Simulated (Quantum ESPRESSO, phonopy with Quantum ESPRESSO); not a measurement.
# BAs (F-43m): a volume series of phonon spectra, part 6 of 9

Aim: how the vibrations of BAs shift with volume, and the expansion that follows.

Measurements to reproduce:
- volume expansion coefficient 11.55 1e-6/K near room temperature (given in “Basic Physical Properties of Cubic Boron Arsenide (three times its linear coefficient)”, 2019, arxiv:1911.11281)
- volume expansion coefficient 10.8 1e-6/K near room temperature (given in “Thermal expansion coefficients of high thermal conducting BAs and BP materials (three times its linear coefficient)”, 2019, arxiv:1906.04101)

Quantum ESPRESSO 7.5; DFT LDA, scalar-relativistic, plane waves, GBRV ultrasoft pseudopotentials.

So far. Step 5 (Born charges and dielectric tensor): The Born charges sum to zero within 0.0044 e; the rest is removed before use. Acoustic frequencies in this log differ from zero by the error of the sum rule, which ph.x does not impose. Step 6 (Forces on a displaced cell): At this level the gap is 1.14 eV on the k-mesh of the self-consistent run, which can miss the band edges.

### 8. Phonons, V/V0 1

This step: DFT LDA, scalar-relativistic, plane waves, GBRV ultrasoft pseudopotentials (phonopy with Quantum ESPRESSO 4.10.0 / 7.5).

It took 12 min on 8 threads of Arm Neoverse V2, shared host.

This step gave:

```
point group                              : -43m
highest frequency                        : 736.9 cm⁻¹
Debye temperature from the second moment : 936 K
lowest frequency on the path             : 0 cm⁻¹
zero-point energy                        : 0.1648 eV/cell
Γ frequencies                            : 0, 0, 0, 702.0, 702.0, 702.0 cm⁻¹ (negative: imaginary)
```

Phonopy, LO-TO term from ph.x's tensors. Phonon branches along the path, in cm⁻¹:

```
    point  branch 1  branch 2  branch 3  branch 4  branch 5  branch 6
        Γ         0         0         0       702       702       706
  halfway       150       150       232       670       670       725
        X       189       189       319       629       629       737
  halfway       188       208       312       629       632       732
        U       186       244       290       632       642       723
jump to K       186       244       290       632       642       723
  halfway       132       171       237       676       682       711
        Γ         0         0         0       702       702       706
  halfway       110       110       225       688       688       710
        L       138       138       311       674       674       710
  halfway       174       215       293       648       661       714
        W       214       250       274       628       646       718
  halfway       202       212       304       628       636       728
        X       189       189       319       629       629       737
```

The phonon branches as a text plot (rows in cm⁻¹):

```
    722 | ****************************  *************************
    691 |*****                  ****************
    660 |     ****         *****                ************
    629 |         **********                           **********
    599 |
    568 |
    537 |
    507 |
    476 |
    445 |
    415 |
    384 |
    353 |
    322 |          ******                        ***          ***
    292 |         *      **                    **   *****  ***
    261 |       **         *****             **         ***
    230 |     **        *** **  *           *          *   **
    200 |    *     ********   ** **                  ************
    169 |       ***        ******          *        ***
    138 |  ** **                *****    **  ********
    107 |    *                   **         *
     77 | ***                      ***  ****
     46 | *                          *  *
     15 |*                            **
         Γ           X  U|K            Γ         L        W     X
```

Harmonic. Thermo, by row:

```
T (K)  F_vib (meV/atom)  S (J/mol-atom/K)  C_V (J/mol-atom/K)
    0              82.4                 0                   0
   50             82.34             0.561               1.789
  100              81.4             3.291               6.447
  150             78.85             6.568               9.798
  200              74.6             9.781               12.61
  250             68.73             12.86               15.01
  300              61.3             15.78               16.95
  350             52.41             18.51               18.46
  400             42.15             21.05               19.63
  450             30.62             23.42               20.53
  500             17.91             25.62               21.24
  550              4.09             27.67                21.8
  600            -10.75             29.59               22.24
  650            -26.55             31.38                22.6
  700            -43.26             33.07                22.9
  750            -60.81             34.66               23.14
  800            -79.16             36.16               23.34
  850            -98.27             37.58               23.52
  900            -118.1             38.93               23.66
  950            -138.6             40.21               23.79
 1000            -159.8             41.43               23.89
```

The modes has structure finer than the step of the table below, so its rows give means over 25 cm⁻¹, whole bins alone (the curve runs from -10 to 769 cm⁻¹). Peaks (cm⁻¹: height): As 186.0: 0.0236, 283.9: 0.0227, 670.9: 0.00309; B 661.1: 0.0346, 715.0: 0.0467.

Phonopy on the run's constants, 21x21x21 mesh, Gaussian sigma 5.6 cm⁻¹. Table of modes by wavenumber; means over each step; values in 1/cm⁻¹/cell:

```
wavenumber (cm⁻¹)       As        B
               25   1.2e-4   1.7e-5
               50   5.2e-4   7.2e-5
               75  0.00127   1.7e-4
              100  0.00274   3.5e-4
              125  0.00668   7.8e-4
              150   0.0143  0.00151
              175   0.0202  0.00182
              200   0.0171  0.00127
              225   0.0107   6.5e-4
              250  0.00870   4.5e-4
              275   0.0160   3.3e-4
              300   0.0131   1.5e-4
              325   9.1e-4   4.9e-6
              350   6.0e-8        0
              375        0        0
              400        0        0
              425        0        0
              450        0        0
              475        0        0
              500        0        0
              525        0        0
              550        0        0
              575        0        0
              600   3.2e-7   1.0e-5
              625   6.3e-4   0.0105
              650  0.00203   0.0322
              675  0.00260   0.0264
              700  0.00124   0.0164
              725  0.00108   0.0262
              750   1.4e-5   8.5e-4
```

No LO-TO term. Modes at Γ, with each element's share of the kinetic energy:

```
mode  frequency (cm⁻¹)  symmetry  B %  As %
   1               0.0        T2   13    87
   2               0.0        T2   13    87
   3               0.0        T2   13    87
   4             702.0        T2   87    13
   5             702.0        T2   87    13
   6             702.0        T2   87    13
```

Displacements in mode 4 (702.0 cm⁻¹), the largest set to 1:
```
B1   1.00  0.00  0.00
As2 -0.14  0.00  0.00
```

No mode is imaginary beyond numerical noise along the path.

The time given is that of the 2 pw.x runs on displaced cells behind this step.

The supercell is 8.2 Å across at its narrowest and was not tested against a larger one: only its own wavevectors are exact, and acoustic branches between them, with the entropy at low temperature, can be off.

### 9. Self-consistent run, V/V0 1.015

A tight ground state at this cell gives the energy of this member; its pressure is the stress at this cutoff, which can carry an offset from the finite basis.

This step: DFT LDA, scalar-relativistic, plane waves, GBRV ultrasoft pseudopotentials (Quantum ESPRESSO 7.5).

System of this step: BAs. The structure is cubic, space group F-43m (No. 216). The conventional cell has a = 4.772 Å, b = 4.772 Å, c = 4.772 Å, α = 90.00°, β = 90.00°, γ = 90.00°. Nearest to B lie 4 As at 2.07 Å. Nearest to As lie 4 B at 2.07 Å. Farther neighbours are not listed.

The input, scf.in:

```
&CONTROL
  calculation = 'scf'
  prefix      = 'x'
  outdir      = './tmp'
  pseudo_dir  = './pseudo'
  tprnfor     = .true.
  tstress     = .true.
/
&SYSTEM
  ibrav       = 0
  nat         = 2
  ntyp        = 2
  ecutwfc     = 40.0
  ecutrho     = 240.0
  occupations = 'fixed'
  nbnd        = 6
/
&ELECTRONS
  conv_thr         = 1.0d-12
  mixing_beta      = 0.7
  electron_maxstep = 100
/
ATOMIC_SPECIES
 B      10.8100  B.upf
 As     74.9216  As.upf
CELL_PARAMETERS angstrom
     0.000000000    2.385853038    2.385853038
     2.385853038    0.000000000    2.385853038
     2.385853038    2.385853038    0.000000000
ATOMIC_POSITIONS crystal
 B      0.000000000   0.000000000   0.000000000
 As     0.250000000   0.250000000   0.250000000
K_POINTS automatic
 12 12 12 0 0 0
```

The run is started by

```bash
OMP_NUM_THREADS=1 mpirun -n 8 pw.x -nk 8 -in scf.in > scf.out
```

Log:

```text
[banner, memory and clock lines left out]
Program PWSCF v.7.5

     Message from routine setup:
     using ibrav=0 with symmetry is DISCOURAGED, use correct ibrav instead

     G-vector sticks info

     bravais-lattice index     =            0
     lattice parameter (alat)  =       6.3761  a.u.
     unit-cell volume          =     183.2980 (a.u.)^3
     number of atoms/cell      =            2
     number of atomic types    =            2
     number of electrons       =         8.00
[...]
atom    2 type  2   force =    -0.00000000    0.00000000   -0.00000000

     Total force =     0.000000     Total SCF correction =     0.000000

     Computing stress (Cartesian axis) and pressure

          total   stress  (Ry/bohr**3)                   (kbar)     P=      -21.33
[...]
-0.00000000  -0.00014499  -0.00000000           -0.00      -21.33       -0.00
  -0.00000000  -0.00000000  -0.00014499           -0.00       -0.00      -21.33

     XML data file, charge density, pseudopotentials, collected wavefunctions
[key lines of the parts left out:]
!    total energy              =     -46.19212682 Ry
convergence has been achieved in  13 iterations
```

Elapsed: 1.8 s, on 8 MPI ranks; 14 s of CPU time.

At this level the gap is 1.12 eV on the k-mesh of the self-consistent run, which can miss the band edges.

### 10. Born charges and dielectric tensor

In a polar crystal the Born charges and ε∞ give the long-range dipole term that a finite supercell misses. They are those of this k-mesh and were not tested on a denser one; where the gap is small they converge slowly, and the LO modes with them.

The input, ph.in:

```
phonons
&INPUTPH
  prefix = 'x'
  outdir = './tmp'
  fildyn = 'x.dyn'
  tr2_ph = 1.0d-18
  epsil  = .true.
/
0.000000000 0.000000000 0.000000000
```

scf.in is that of step 9.

The run is started by

```bash
OMP_NUM_THREADS=1 mpirun -n 8 ph.x -nk 8 -in ph.in > ph.out
```

Log:

```text
[banner, memory and clock lines left out]
Program PHONON v.7.5

     ./tmp/x.save/

     IMPORTANT: XC functional enforced from input :
     Exchange-correlation= PZ
                           (   1   1   0   0   0   0   0)
     Any further DFT definition will be discarded
     Please, verify this is what you really want

     G-vector sticks info

     Reading collected, re-writing distributed wavefunctions in ./tmp/

     Number and degeneracy of irreps per q-point
       N         xq(1)         xq(2)         xq(3)   N irreps
[...]
freq (    1) =      -0.258319 [THz] =      -8.616589 [cm-1]
     freq (    2) =      -0.258319 [THz] =      -8.616589 [cm-1]
     freq (    3) =      -0.258319 [THz] =      -8.616589 [cm-1]
     freq (    4) =      20.719677 [THz] =     691.134046 [cm-1]
     freq (    5) =      20.719677 [THz] =     691.134046 [cm-1]
     freq (    6) =      20.719677 [THz] =     691.134046 [cm-1]
 **************************************************************************

     Mode symmetry, T_d (-43m)  point group:

     freq (   1-   3) =         -8.6  [cm-1]   --> T_2  G_15 P_4   I+R
     freq (   4-   6) =        691.1  [cm-1]   --> T_2  G_15 P_4   I+R
```

Run time: 14 s. Hardware: 8 MPI ranks.

The Born charges sum to zero within 0.0045 e; the rest is removed before use. Acoustic frequencies in this log differ from zero by the error of the sum rule, which ph.x does not impose.

### 11. A displaced supercell

One atom (for the harmonic constants) or a pair of atoms (for the cubic ones) is moved by a few hundredths of an ångström; the forces on all atoms give a column of force constants. The threshold is tight because the forces are small.

System of this step: BAs. The cell holds 54 atoms: 27 B and 27 As. Cell: a = 10.122 Å, b = 10.122 Å, c = 10.122 Å, α = 60.0°, β = 60.0°, γ = 60.0°. It derives from BAs, repeated 3×3×3.

The input, disp-00001.in:

```
&CONTROL
  calculation = 'scf'
  prefix      = 'x'
  outdir      = './tmp'
  pseudo_dir  = './pseudo'
  tprnfor     = .true.
  disk_io     = 'none'
/
&SYSTEM
  ibrav       = 0
  nat         = 54
  ntyp        = 2
  ecutwfc     = 40.0
  ecutrho     = 240.0
  occupations = 'fixed'
  nbnd        = 110
/
&ELECTRONS
  conv_thr         = 1.0d-11
  mixing_beta      = 0.7
  electron_maxstep = 100
/
ATOMIC_SPECIES
 B      10.8100  B.upf
 As     74.9216  As.upf
CELL_PARAMETERS angstrom
     0.000000000    7.157559114    7.157559114
     7.157559114    0.000000000    7.157559114
     7.157559114    7.157559114    0.000000000
ATOMIC_POSITIONS crystal
 B      0.001975832   0.000000000   0.000000000
 B      0.333333333   0.000000000   0.000000000
 B      0.666666667   0.000000000   0.000000000
 B      0.000000000   0.333333333   0.000000000
 B      0.333333333   0.333333333   0.000000000
 B      0.666666667   0.333333333   0.000000000
 B      0.000000000   0.666666667   0.000000000
 B      0.333333333   0.666666667   0.000000000
 B      0.666666667   0.666666667   0.000000000
 B      0.000000000   0.000000000   0.333333333
 B      0.333333333   0.000000000   0.333333333
 B      0.666666667   0.000000000   0.333333333
 B      0.000000000   0.333333333   0.333333333
 B      0.333333333   0.333333333   0.333333333
 B      0.666666667   0.333333333   0.333333333
 B      0.000000000   0.666666667   0.333333333
 B      0.333333333   0.666666667   0.333333333
 B      0.666666667   0.666666667   0.333333333
 B      0.000000000   0.000000000   0.666666667
 B      0.333333333   0.000000000   0.666666667
 B      0.666666667   0.000000000   0.666666667
 B      0.000000000   0.333333333   0.666666667
 B      0.333333333   0.333333333   0.666666667
 B      0.666666667   0.333333333   0.666666667
 B      0.000000000   0.666666667   0.666666667
 B      0.333333333   0.666666667   0.666666667
 B      0.666666667   0.666666667   0.666666667
 As     0.083333333   0.083333333   0.083333333
 As     0.416666667   0.083333333   0.083333333
 As     0.750000000   0.083333333   0.083333333
 As     0.083333333   0.416666667   0.083333333
 As     0.416666667   0.416666667   0.083333333
 As     0.750000000   0.416666667   0.083333333
 As     0.083333333   0.750000000   0.083333333
 As     0.416666667   0.750000000   0.083333333
 As     0.750000000   0.750000000   0.083333333
 As     0.083333333   0.083333333   0.416666667
 As     0.416666667   0.083333333   0.416666667
 As     0.750000000   0.083333333   0.416666667
 As     0.083333333   0.416666667   0.416666667
 As     0.416666667   0.416666667   0.416666667
 As     0.750000000   0.416666667   0.416666667
 As     0.083333333   0.750000000   0.416666667
 As     0.416666667   0.750000000   0.416666667
 As     0.750000000   0.750000000   0.416666667
 As     0.083333333   0.083333333   0.750000000
 As     0.416666667   0.083333333   0.750000000
 As     0.750000000   0.083333333   0.750000000
 As     0.083333333   0.416666667   0.750000000
 As     0.416666667   0.416666667   0.750000000
 As     0.750000000   0.416666667   0.750000000
 As     0.083333333   0.750000000   0.750000000
 As     0.416666667   0.750000000   0.750000000
 As     0.750000000   0.750000000   0.750000000
K_POINTS automatic
 3 3 3 0 0 0
```

The run is started by

```bash
OMP_NUM_THREADS=1 mpirun -n 4 pw.x -nk 4 -in disp-00001.in > disp-00001.out
```

Log:

```text
[banner, memory and clock lines left out]
Program PWSCF v.7.5

     Message from routine setup:
     using ibrav=0 with symmetry is DISCOURAGED, use correct ibrav instead

     G-vector sticks info

     bravais-lattice index     =            0
     lattice parameter (alat)  =      19.1284  a.u.
     unit-cell volume          =    4949.0453 (a.u.)^3
     number of atoms/cell      =           54
     number of atomic types    =            2
     number of electrons       =       216.00
[...]
atom    1 type  1   force =    -0.00034542   -0.00916895   -0.00916895
     atom    2 type  1   force =     0.00021784    0.00029902    0.00029902
     atom    3 type  1   force =    -0.00021383    0.00028448    0.00028448
[...]
atom   53 type  2   force =     0.00007934   -0.00001188   -0.00001188
     atom   54 type  2   force =     0.00000005   -0.00002376   -0.00002376

     Total force =     0.015294     Total SCF correction =     0.000000
     Message from routine punch:
     Nothing written, as per user request (disk_io='none')
[key lines of the parts left out:]
!    total energy              =   -1247.18529128 Ry
convergence has been achieved in  19 iterations
```

The job ended after 12 min (4 MPI ranks; 50 min of CPU time).

### 12. Phonons, V/V0 1.015

This step: DFT LDA, scalar-relativistic, plane waves, GBRV ultrasoft pseudopotentials (phonopy with Quantum ESPRESSO 4.10.0 / 7.5).

Run time: 12 min. Hardware: 8 threads; 1.7 h of CPU time.

No mode is imaginary beyond numerical noise along the path. The highest zone-centre mode (no LO–TO term) moved by -1.5 % for a volume change of +1.5 %.

The time given is that of the 2 pw.x runs on displaced cells behind this step.

### 13. Ground state at this cell, V/V0 0.985

A tight ground state at this cell gives the energy of this member; its pressure is the stress at this cutoff, which can carry an offset from the finite basis.

This step: DFT LDA, scalar-relativistic, plane waves, GBRV ultrasoft pseudopotentials (Quantum ESPRESSO 7.5).

System of this step: BAs. Symmetry: F-43m, No. 216, cubic system. Conventional cell: a = 4.724 Å, b = 4.724 Å, c = 4.724 Å, α = 90.00°, β = 90.00°, γ = 90.00°. Nearest to B lie 4 As at 2.05 Å. Nearest to As lie 4 B at 2.05 Å. Farther neighbours are not listed.

scf.in, as its differences from that of step 10:

```diff
@@ -26,5 +26,5 @@
 CELL_PARAMETERS angstrom
-     0.000000000    2.385853038    2.385853038
-     2.385853038    0.000000000    2.385853038
-     2.385853038    2.385853038    0.000000000
+     0.000000000    2.362111632    2.362111632
+     2.362111632    0.000000000    2.362111632
+     2.362111632    2.362111632    0.000000000
 ATOMIC_POSITIONS crystal
```

The run is started by

```bash
OMP_NUM_THREADS=1 mpirun -n 8 pw.x -nk 8 -in scf.in > scf.out
```

Log:

```text
[banner, memory and clock lines left out]
Program PWSCF v.7.5

     Message from routine setup:
     using ibrav=0 with symmetry is DISCOURAGED, use correct ibrav instead

     G-vector sticks info

     bravais-lattice index     =            0
     lattice parameter (alat)  =       6.3127  a.u.
     unit-cell volume          =     177.8803 (a.u.)^3
     number of atoms/cell      =            2
     number of atomic types    =            2
     number of electrons       =         8.00
[...]
atom    2 type  2   force =     0.00000000    0.00000000    0.00000000

     Total force =     0.000000     Total SCF correction =     0.000000

     Computing stress (Cartesian axis) and pressure

          total   stress  (Ry/bohr**3)                   (kbar)     P=       22.91
[...]
-0.00000000   0.00015577  -0.00000000           -0.00       22.91       -0.00
  -0.00000000  -0.00000000   0.00015577           -0.00       -0.00       22.91

     XML data file, charge density, pseudopotentials, collected wavefunctions
[key lines of the parts left out:]
!    total energy              =     -46.19209038 Ry
convergence has been achieved in  18 iterations
```

The job ended after 1.9 s (8 MPI ranks).

The run ends at a pressure of 2.29 GPa.

### 14. Zone-centre response

In a polar crystal the Born charges and ε∞ give the long-range dipole term that a finite supercell misses. They are those of this k-mesh and were not tested on a denser one; where the gap is small they converge slowly, and the LO modes with them.

ph.in is that of step 10.

scf.in is that of step 13.

The run is started by

```bash
OMP_NUM_THREADS=1 mpirun -n 8 ph.x -nk 8 -in ph.in > ph.out
```

Log:

```text
[banner, memory and clock lines left out]
Program PHONON v.7.5

     ./tmp/x.save/

     IMPORTANT: XC functional enforced from input :
     Exchange-correlation= PZ
                           (   1   1   0   0   0   0   0)
     Any further DFT definition will be discarded
     Please, verify this is what you really want

     G-vector sticks info

     Reading collected, re-writing distributed wavefunctions in ./tmp/

     Number and degeneracy of irreps per q-point
       N         xq(1)         xq(2)         xq(3)   N irreps
[...]
freq (    1) =      -0.209122 [THz] =      -6.975560 [cm-1]
     freq (    2) =      -0.209122 [THz] =      -6.975560 [cm-1]
     freq (    3) =      -0.209122 [THz] =      -6.975560 [cm-1]
     freq (    4) =      21.366217 [THz] =     712.700270 [cm-1]
     freq (    5) =      21.366217 [THz] =     712.700270 [cm-1]
     freq (    6) =      21.366217 [THz] =     712.700270 [cm-1]
 **************************************************************************

     Mode symmetry, T_d (-43m)  point group:

     freq (   1-   3) =         -7.0  [cm-1]   --> T_2  G_15 P_4   I+R
     freq (   4-   6) =        712.7  [cm-1]   --> T_2  G_15 P_4   I+R
```

It took 13 s on 8 MPI ranks.

ε∞:

```
9.65 0.00 0.00
0.00 9.65 0.00
0.00 0.00 9.65
```

The Born charges sum to zero within 0.0043 e; the rest is removed before use. Acoustic frequencies in this log differ from zero by the error of the sum rule, which ph.x does not impose.

[end of part 6 of 9]

[Logs are printed without paths, hosts, clocks, repeated set-up lines and the standing remarks that a program may print on its own settings, such as how far it seeks lower states.]

[Hosts, paths, dates, database ids (printed as entryN), source tags and the programs' standing remarks are cut or masked in the printed files.]

[A step with changed settings may run another functional than the one named; its input shows which.]

[Of the runs on displaced cells, only some may be shown.]
